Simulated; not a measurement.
TaAl3:

```xyz
4
Lattice="-1.9206 1.9206 4.2701 1.9206 -1.9206 4.2701 1.9206 1.9206 -4.2701" Properties=species:S:1:pos:R:3 pbc="T T T"
Ta    0.0000    0.0000    4.2701
Al    1.9206    0.0000    2.1351
Al    0.0000    1.9206    2.1351
Al    0.0000    0.0000    0.0000
```

Base run:

- Program: an electronic-structure code
- Functional: r2SCAN
- Potentials or basis: all-electron LAPW, scalar-relativistic
- Cutoff: 205 eV (chosen from the basis error)
- Basis error allowed: 0.002 eV/atom
- k mesh: 10 × 10 × 10
- Occupations: fermi-dirac, width 0.05 eV
- Spin: no spin polarisation

Its results: pressure -1.0 GPa.

The run is repeated on the same cell with these changes: functional from r2SCAN to PBEsol. What comes out?

Pressure -1.6 GPa.

Of two timed runs behind this (inputs of 4 atoms), the shorter took 45 s of wall time and the longer 46 s, on 2 threads of AMD EPYC 7R43 (Zen 3). The hosts were shared, and the program was a development build.
